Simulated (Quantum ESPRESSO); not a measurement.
The system is CuO.

```xyz
4
Lattice="2.3446 -1.7134 0.0000 2.3446 1.7134 0.0000 -0.8605 0.0000 5.0594" Properties=species:S:1:pos:R:3 pbc="T T T"
Cu    1.1723    0.8457    0.0000
Cu    0.7420   -0.8457    2.5297
O     2.0724   -0.2841    1.2836
O     1.6421    0.2841    3.8133
```

Base run:

| Property | Result |
| --- | --- |
| Program | Quantum ESPRESSO 7.5 |
| Functional | PBEsol |
| Potentials or basis | GBRV 1.5 PBEsol |
| Cutoff | 762 eV |
| Density cutoff | 6095 eV |
| k mesh | 10 × 10 × 5 |
| Occupations | fermi-dirac, width 0.05 eV |
| Spin | no spin polarisation |

Its results: band gap on the k mesh none (metal or under the smearing width); pressure -2.2 GPa; largest force 0.763 eV/Å.

The run is repeated on the same cell with these changes: functional from PBEsol to PBE; potentials or basis from GBRV 1.5 PBEsol to unnamed-code NC SR PBE; cutoff from 762 eV to 1252 eV; density cutoff from 6095 eV to 5007 eV. What comes out?

Band gap on the k mesh none (metal or under the smearing width); pressure 5.7 GPa; largest force 0.766 eV/Å.

Caveats: the run has no spin polarisation; semilocal functionals often make such compounds metallic where correlation or magnetic order opens a gap, which also shifts bond lengths.

Wall times with 4 atoms in the input: PBEsol band structure, 4.2 min; PBE band structure, 7.2 min. They ran on one thread of Arm Neoverse V1. Each time covers all that its run computed. The hosts were shared with other jobs.
